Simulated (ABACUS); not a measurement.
# CrB2 (P6/mmm) in ABACUS: equation of state

How stiff is CrB2 in PBE, and what volume does it want? The cell is scaled to several volumes.

Everything below comes from runs of ABACUS 3.10.1. Logs are shortened: lines on timing, memory, paths and dates and some standing lists are left out, and cuts for length are marked.

**1. Starting point**

Symmetry: P6/mmm, No. 191, hexagonal system. The conventional cell has a = 2.970 Å, b = 2.970 Å, c = 3.070 Å, α = 90.00°, β = 90.00°, γ = 120.00°. Cr (site symmetry 6/mmm) has 12 B at 2.30 Å as nearest neighbours. B (site symmetry -6m2) has 3 B at 1.71 Å as nearest neighbours.

**2. Equation of state, PBE, collinear spin, ferromagnetic start, 7.35 Å³/atom (volume scaled by 0.94)**

Contents of INPUT:

```
INPUT_PARAMETERS
suffix              CrB2
calculation         scf
basis_type          pw
pseudo_dir          ./
symmetry            1
dft_functional      pbe
ecutwfc             95
pseudo_rcut         10
nspin               2
nbands              16
ks_solver           dav
smearing_method     fd
smearing_sigma      0.00367493
scf_thr             1e-08
scf_nmax            100
mixing_type         broyden
mixing_beta         0.4
cal_force           1
cal_stress          1
kpar                4
```

Contents of STRU:

```
ATOMIC_SPECIES
Cr 51.9961 Cr.upf
B 10.8100 B.upf

LATTICE_CONSTANT
1.8897261246

LATTICE_VECTORS
2.9093707429 0.0000000000 0.0000000000
-1.4546853714 2.5195889723 0.0000000000
0.0000000000 0.0000000000 3.0073293538

ATOMIC_POSITIONS
Direct

Cr
0.0
1
0.0000000000 0.0000000000 0.0000000000 1 1 1 mag 3

B
0.0
2
0.6666666667 0.3333333333 0.5000000000 1 1 1 mag 0
0.3333333333 0.6666666667 0.5000000000 1 1 1 mag 0
```

Contents of KPT:

```
K_POINTS
0
Gamma
10 10 9 0 0 0
```

Potentials or basis: PseudoDojo NC SR 0.4.1 PBE standard, plane waves.

Started as:

```console
$ OMP_NUM_THREADS=1 mpirun -np 4 abacus > log
```

running log:

```text
ABACUS v3.10.1

               Atomic-orbital Based Ab-initio Computation at UStc

 ------------------------------------------------------------------------------------

 READING GENERAL INFORMATION
                           global_out_dir = OUT.CrB2/
                           global_in_card = INPUT
                               pseudo_dir = ./
                              orbital_dir =
                                    DSIZE = 4
                                    GSIZE = 1

 READING UNITCELL INFORMATION
                                    ntype = 2
                  lattice constant (Bohr) = 1.88973
              lattice constant (Angstrom) = 1

 READING ATOM TYPE 1
                               atom label = Cr
                      L=0, number of zeta = 1
                      L=1, number of zeta = 1
                      L=2, number of zeta = 1
             number of atom for this type = 1
               magnetization of element 1 = 3

 READING ATOM TYPE 2
                               atom label = B
                      L=0, number of zeta = 1
                      L=1, number of zeta = 1
                      L=2, number of zeta = 1
             number of atom for this type = 2
               magnetization of element 2 = 0

                        TOTAL ATOM NUMBER = 3
DIRECT COORDINATES
    atom                   x                   y                   z     mag                  vx                  vy                  vz
taud_Cr1            0.0000000000        0.0000000000        0.0000000000  3.0000        0.0000000000        0.0000000000        0.0000000000
taud_B1            0.6666666667        0.3333333333        0.5000000000  0.0000        0.0000000000        0.0000000000        0.0000000000
taud_B2            0.3333333333        0.6666666667        0.5000000000  0.0000        0.0000000000        0.0000000000        0.0000000000

                          Volume (Bohr^3) = 148.767
                             Volume (A^3) = 22.045

 Lattice vectors: (Cartesian coordinate: in unit of a_0)
             +2.90937                  +0                  +0
             -1.45469            +2.51959                  +0
                   +0                  +0            +3.00733
 Reciprocal vectors: (Cartesian coordinate: in unit of 2 pi/a_0)
            +0.343717           +0.198445                  -0
                   -0            +0.39689                  -0
                   +0                  -0           +0.332521
 The esolver type has been set to : ksdft_pw

                PAO radial cut off (Bohr) = 10

 Read in pseudopotential file is Cr.upf
                     pseudopotential type = NC
          exchange-correlation functional = PBE
                 nonlocal core correction = 1
                        valence electrons = 14
                                     lmax = 2
                           number of zeta = 4
                     number of projectors = 6
                           L of projector = 0
[... 5 lines left out ...]
                PAO radial cut off (Bohr) = 10

 Read in pseudopotential file is B.upf
                     pseudopotential type = NC
          exchange-correlation functional = PBE
                 nonlocal core correction = 1
                        valence electrons = 3
                                     lmax = 1
                           number of zeta = 2
                     number of projectors = 4
                           L of projector = 0
                           L of projector = 0
                           L of projector = 1
                           L of projector = 1
     initial pseudo atomic orbital number = 18
 The readin total magnetization is 3

 SETUP THE ELECTRONS NUMBER
            electron number of element Cr = 14
      total electron number of element Cr = 14
             electron number of element B = 3
       total electron number of element B = 6
            AUTOSET number of electrons:  = 20
                           occupied bands = 10
                                   NBANDS = 16
                                   NLOCAL = 27

%%%%%%%%%%%%%%%%%%%%%%%%%%%%%%%%%%%%%%%%%%%%%%%%%%%%%%%%%%%%%%%%%%%%%%%%%%%%%%%%%%%%%%%%%%%%%%%%%%%%%%%%%%
 Warning: the number of valence electrons in pseudopotential > 6 for Cr: [Ar] 3d5 4s1
 Pseudopotentials with additional electrons can yield (more) accurate outcomes, but may be less efficient.
 If you're confident that your chosen pseudopotential is appropriate, you can safely ignore this warning.
%%%%%%%%%%%%%%%%%%%%%%%%%%%%%%%%%%%%%%%%%%%%%%%%%%%%%%%%%%%%%%%%%%%%%%%%%%%%%%%%%%%%%%%%%%%%%%%%%%%%%%%%%%

 SETUP THE PLANE WAVE BASIS
 energy cutoff for charge/potential (unit:Ry) = 380
            fft grid for charge/potential = [ 36, 36, 36 ]
                        fft grid division = [ 1, 1, 1 ]
        big fft grid for charge/potential = [ 36, 36, 36 ]
                                     nbxx = 46656
[... 85 lines left out ...]
                        ROTATION MATRICES = 24
                               nkstot_ibz = 70
K-POINTS REDUCTION ACCORDING TO SYMMETRY
     IBZ    DIRECT_X    DIRECT_Y    DIRECT_Z  WEIGHT  ibz2bz
       1  0.00000000  0.00000000  0.00000000  0.0011       0
       2 -0.10000000  0.10000000  0.00000000  0.0067       1
       3 -0.20000000  0.20000000  0.00000000  0.0067       2
       4 -0.30000000  0.30000000  0.00000000  0.0067       3
       5 -0.40000000  0.40000000  0.00000000  0.0067       4
       6  0.50000000  0.50000000  0.00000000  0.0033       5
[... 22 lines left out ...]
      29  0.00000000  0.00000000  0.22222222  0.0022     200
      30 -0.10000000  0.10000000  0.22222222  0.0133     201
[... 40 further k points ...]

                               nkstot now = 70
[... K-POINTS DIRECT COORDINATES: 70 rows ...]

           k-point number in this process = 18
       minimum distributed K point number = 17
[... stars of the k points ...]
                             nks(nspin=2) = 36
                          nkstot(nspin=2) = 140

[... K-POINTS CARTESIAN COORDINATES: 36 rows ...]

[... K-POINTS DIRECT COORDINATES: 36 rows ...]

 SETUP PLANE WAVES FOR WAVE FUNCTIONS
     energy cutoff for wavefunc (unit:Ry) = 95
              fft grid for wave functions = [ 36, 36, 36 ]
                    number of plane waves = 3247
                         number of sticks = 253

 PARALLEL PW FOR WAVE FUNCTIONS
     PROC   COLUMNS(POT)             PW
        1            253           3247
 --------------- sum -------------------
        1            253           3247

 SETUP NONLOCAL PSEUDOPOTENTIALS IN PLANE WAVE BASIS
 Cr non-local projectors:
 projector 1 L=0
 projector 2 L=0
 projector 3 L=1
 projector 4 L=1
 projector 5 L=2
 projector 6 L=2
 B non-local projectors:
 projector 1 L=0
 projector 2 L=0
 projector 3 L=1
 projector 4 L=1
      TOTAL NUMBER OF NONLOCAL PROJECTORS = 34

 Init Non-Local PseudoPotential table :
 Init Non-Local-Pseudopotential done.

                                     npwx = 2351

 Make real space PAO into reciprocal space.
       max mesh points in Pseudopotential = 1001
     dq(describe PAO in reciprocal space) = 0.01
                                    max q = 1174

 number of pseudo atomic orbitals for Cr is 4
WARNING: norm of atomic wavefunction # 3 of atomic type Cr is 0.999954, renormalized
WARNING: norm of atomic wavefunction # 4 of atomic type Cr is 0.999517, renormalized

 number of pseudo atomic orbitals for B is 2
WARNING: norm of atomic wavefunction # 2 of atomic type B is 0.999877, renormalized

 -------------------------------------------
 SELF-CONSISTENT
 -------------------------------------------
                                 init_chg = atomic

 PW ALGORITHM --------------- ION=   1  ELEC=   1--------------------------------
          total magnetism (Bohr mag/cell) = 1.15545
       absolute magnetism (Bohr mag/cell) = 1.22238
                        nelec for spin up = 10.5777
                      nelec for spin down = 9.42228
[... 209 lines left out ...]
 Density error is 1.23623824522e-09
                          Error Threshold = 7.65131721863e-11
----------------------------------------------------------
     Energy           Rydberg                 eV
----------------------------------------------------------
 E_KohnSham     -189.8418150403      -2582.9304032108
 E_KS(sigma->0) -189.8412652077      -2582.9229223534
 E_Harris       -189.8417739207      -2582.9298437496
 E_band         -8.5780897389        -116.7108984037
 E_one_elec     -62.5473692843       -851.0006171760
 E_Hartree      43.5239738278        592.1740436605
 E_xc           -31.6095639369       -430.0701808372
 E_Ewald        -139.2077559816      -1894.0186871433
 E_entropy(-TS) -0.0010996654        -0.0149617147
 E_descf        0.0000000000         0.0000000000
 E_exx          0.0000000000         0.0000000000
 E_Fermi        1.3073731661         17.7877244716
----------------------------------------------------------

 charge density convergence is achieved
 final etot is -2582.9304032 eV
 EFERMI = 17.787724472 eV

 STATE ENERGY(eV) AND OCCUPATIONS    NSPIN == 2
SPIN UP :
 1/18 kpoint (Cartesian) = 0.0000 0.0000 0.0000 (2351 pws)
       1       -54.9022     0.00111111
       2       -26.3436     0.00111111
       3       -26.1788     0.00111111
       4       -26.1788     0.00111111
       5        2.51778     0.00111111
       6        13.6453     0.00111111
[... 8 lines left out ...]
      15        23.2026    1.03043e-50
      16        25.4955    1.24972e-70
[... 76 lines left out ...]
       3       -26.3106     0.00333333
       4       -26.2303     0.00333333
       5        6.84079     0.00333333
       6        7.16379     0.00333333
[... 8 lines left out ...]
      15        25.4499    9.33623e-70
      16        25.6124    3.62039e-71

[... levels at 30 further k points ...]

------------------------------------------------------------------------------------------
 TOTAL-FORCE (eV/Angstrom)
------------------------------------------------------------------------------------------
                       Cr1         0.0000000000         0.0000000000         0.0000000000
                        B1         0.0000000000         0.0000000000         0.0000000000
                        B2         0.0000000000         0.0000000000         0.0000000000
------------------------------------------------------------------------------------------

----------------------------------------------------------------
 TOTAL-STRESS (KBAR)
----------------------------------------------------------------
       160.1300185296        -0.0000000032         0.0000000000
        -0.0000000032       160.1300185396         0.0000000000
        -0.0000000000         0.0000000000        95.1806014843
----------------------------------------------------------------
 TOTAL-PRESSURE: 138.480213 KBAR

 --------------------------------------------
 !FINAL_ETOT_IS -2582.9304032107761486 eV
 --------------------------------------------
```

It took 21 s on 4 MPI ranks of AMD EPYC 9R45 (Zen 5), shared host; peak memory 0.4 GiB.

What came out:

```yaml
Free_energy: -2582.9304 eV
Pressure: 13.8 GPa
Band_gap_on_the_k_mesh: none (metal or under the smearing width)
Net_moment: 1.18 μB per cell
Absolute_moment: 1.26 μB per cell
```

Caveat: a cell with one magnetic atom can't hold antiferromagnetic order, which such compounds often take.

**3. Equation of state, PBE, collinear spin, ferromagnetic start, 7.50 Å³/atom (volume scaled by 0.96)**

INPUT is that of step 2.

STRU: that of step 2 with these lines changed.

```diff
@@ -8,5 +8,5 @@
 LATTICE_VECTORS
-2.9093707429 0.0000000000 0.0000000000
--1.4546853714 2.5195889723 0.0000000000
-0.0000000000 0.0000000000 3.0073293538
+2.9298599443 0.0000000000 0.0000000000
+-1.4649299722 2.5373331413 0.0000000000
+0.0000000000 0.0000000000 3.0285084273
```

KPT is that of step 2.

Potentials or basis: PseudoDojo NC SR 0.4.1 PBE standard, plane waves.

Started as:

```console
$ OMP_NUM_THREADS=1 mpirun -np 4 abacus > log
```

Wall time 21 s (4 MPI ranks of AMD EPYC 9R45 (Zen 5), shared host); peak memory 0.4 GiB.

It converged, with:

| Property | Result |
| --- | --- |
| Free energy | -2582.9620 eV |
| Pressure | 7.8 GPa |
| Band gap on the k mesh | none (metal or under the smearing width) |
| Net moment | 1.29 μB per cell |
| Absolute moment | 1.39 μB per cell |

Caveat: a cell with one magnetic atom can't hold antiferromagnetic order, which such compounds often take.

**4. Equation of state, PBE, collinear spin, ferromagnetic start, 7.66 Å³/atom (volume scaled by 0.98)**

INPUT is that of step 3.

STRU: that of step 3 with these lines changed.

```diff
@@ -8,5 +8,5 @@
 LATTICE_VECTORS
-2.9298599443 0.0000000000 0.0000000000
--1.4649299722 2.5373331413 0.0000000000
-0.0000000000 0.0000000000 3.0285084273
+2.9500665135 0.0000000000 0.0000000000
+-1.4750332567 2.5548325435 0.0000000000
+0.0000000000 0.0000000000 3.0493953523
```

KPT is that of step 3.

Started as:

```console
$ OMP_NUM_THREADS=1 mpirun -np 4 abacus > log
```

Wall time 19 s (4 MPI ranks of AMD EPYC 9R45 (Zen 5), shared host); peak memory 0.4 GiB.

The run converged. Its results:

```yaml
Free_energy: -2582.9767 eV
Pressure: 2.3 GPa
Band_gap_on_the_k_mesh: none (metal or under the smearing width)
Net_moment: 1.38 μB per cell
Absolute_moment: 1.50 μB per cell
```

Caveat: a cell with one magnetic atom can't hold antiferromagnetic order, which such compounds often take.

**5. Equation of state, PBE, collinear spin, ferromagnetic start, 7.82 Å³/atom**

INPUT is that of step 4.

STRU: that of step 4 with these lines changed.

```diff
@@ -8,5 +8,5 @@
 LATTICE_VECTORS
-2.9500665135 0.0000000000 0.0000000000
--1.4750332567 2.5548325435 0.0000000000
-0.0000000000 0.0000000000 3.0493953523
+2.9700000000 0.0000000000 0.0000000000
+-1.4850000000 2.5720954492 0.0000000000
+0.0000000000 0.0000000000 3.0700000000
```

KPT is that of step 4.

Started as:

```console
$ OMP_NUM_THREADS=1 mpirun -np 4 abacus > log
```

Wall time 18 s (4 MPI ranks of AMD EPYC 9R45 (Zen 5), shared host); peak memory 0.4 GiB.

The run converged. Its results:

```yaml
Free_energy: -2582.9771 eV
Pressure: -1.7 GPa
Band_gap_on_the_k_mesh: none (metal or under the smearing width)
Net_moment: 1.57 μB per cell
Absolute_moment: 1.72 μB per cell
```

Caveat: a cell with one magnetic atom can't hold antiferromagnetic order, which such compounds often take.

**6. Equation of state, PBE, collinear spin, ferromagnetic start, 7.97 Å³/atom (volume scaled by 1.02)**

INPUT is that of step 5.

STRU: that of step 5 with these lines changed.

```diff
@@ -8,5 +8,5 @@
 LATTICE_VECTORS
-2.9700000000 0.0000000000 0.0000000000
--1.4850000000 2.5720954492 0.0000000000
-0.0000000000 0.0000000000 3.0700000000
+2.9896694474 0.0000000000 0.0000000000
+-1.4948347237 2.5891296903 0.0000000000
+0.0000000000 0.0000000000 3.0903317183
```

KPT is that of step 5.

Potentials or basis: PseudoDojo NC SR 0.4.1 PBE standard, plane waves.

Started as:

```console
$ OMP_NUM_THREADS=1 mpirun -np 4 abacus > log
```

Run time: 22 s. Hardware: 4 MPI ranks of AMD EPYC 9R45 (Zen 5), shared host; peak memory 0.44 GiB.

It converged, with:

```yaml
Free_energy: -2582.9661 eV
Pressure: -6.0 GPa
Band_gap_on_the_k_mesh: none (metal or under the smearing width)
Net_moment: 1.66 μB per cell
Absolute_moment: 1.84 μB per cell
```

Caveat: a cell with one magnetic atom can't hold antiferromagnetic order, which such compounds often take.

**7. Equation of state, PBE, collinear spin, ferromagnetic start, 8.13 Å³/atom (volume scaled by 1.04)**

INPUT is that of step 6.

STRU: that of step 6 with these lines changed.

```diff
@@ -8,5 +8,5 @@
 LATTICE_VECTORS
-2.9896694474 0.0000000000 0.0000000000
--1.4948347237 2.5891296903 0.0000000000
-0.0000000000 0.0000000000 3.0903317183
+3.0090834293 0.0000000000 0.0000000000
+-1.5045417147 2.6059426919 0.0000000000
+0.0000000000 0.0000000000 3.1103993697
```

KPT is that of step 6.

Started as:

```console
$ OMP_NUM_THREADS=1 mpirun -np 4 abacus > log
```

Wall time 23 s (4 MPI ranks of AMD EPYC 9R45 (Zen 5), shared host); peak memory 0.44 GiB.

It converged, with:

| Quantity | Value |
| --- | --- |
| Free energy | -2582.9431 eV |
| Pressure | -9.6 GPa |
| Band gap on the k mesh | none (metal or under the smearing width) |
| Net moment | 1.78 μB per cell |
| Absolute moment | 1.98 μB per cell |

Caveat: a cell with one magnetic atom can't hold antiferromagnetic order, which such compounds often take.

**8. Equation of state, PBE, collinear spin, ferromagnetic start, 8.29 Å³/atom (volume scaled by 1.06)**

INPUT is that of step 7.

STRU: that of step 7 with these lines changed.

```diff
@@ -8,5 +8,5 @@
 LATTICE_VECTORS
-3.0090834293 0.0000000000 0.0000000000
--1.5045417147 2.6059426919 0.0000000000
-0.0000000000 0.0000000000 3.1103993697
+3.0282500826 0.0000000000 0.0000000000
+-1.5141250413 2.6225415005 0.0000000000
+0.0000000000 0.0000000000 3.1302113648
```

KPT is that of step 7.

Started as:

```console
$ OMP_NUM_THREADS=1 mpirun -np 4 abacus > log
```

Run time: 24 s. Hardware: 4 MPI ranks of AMD EPYC 9R45 (Zen 5), shared host; peak memory 0.44 GiB.

Results (log left out):

- Free energy: -2582.9098 eV
- Pressure: -13.2 GPa
- Band gap on the k mesh: none (metal or under the smearing width)
- Net moment: 1.85 μB per cell
- Absolute moment: 2.08 μB per cell

Caveat: a cell with one magnetic atom can't hold antiferromagnetic order, which such compounds often take.

**9. Equation of state, PBE, collinear spin, ferromagnetic start**

Potentials or basis: PseudoDojo NC SR 0.4.1 PBE standard, plane waves.

No new run: the results of the series are fitted here.

What came out:

```yaml
Equilibrium_volume: 7.75 Å³/atom
Bulk_modulus_at_fixed_shape_and_positions: 225 GPa
Pressure_derivative_of_the_bulk_modulus: "4.9 (rough: it moves with the points fitted)"
```

Energy against volume, from the lowest point:
```
volume (Å³/atom)  energy (meV/atom)
           7.348              15.57
           7.505               5.04
           7.661               0.14
           7.817               0.00
           7.974               3.68
           8.130              11.35
           8.286              22.44
```

Caveat: the cell was scaled at fixed shape and fractional positions, which overstates the stiffness of a crystal with free parameters, most of all of layers and chains.
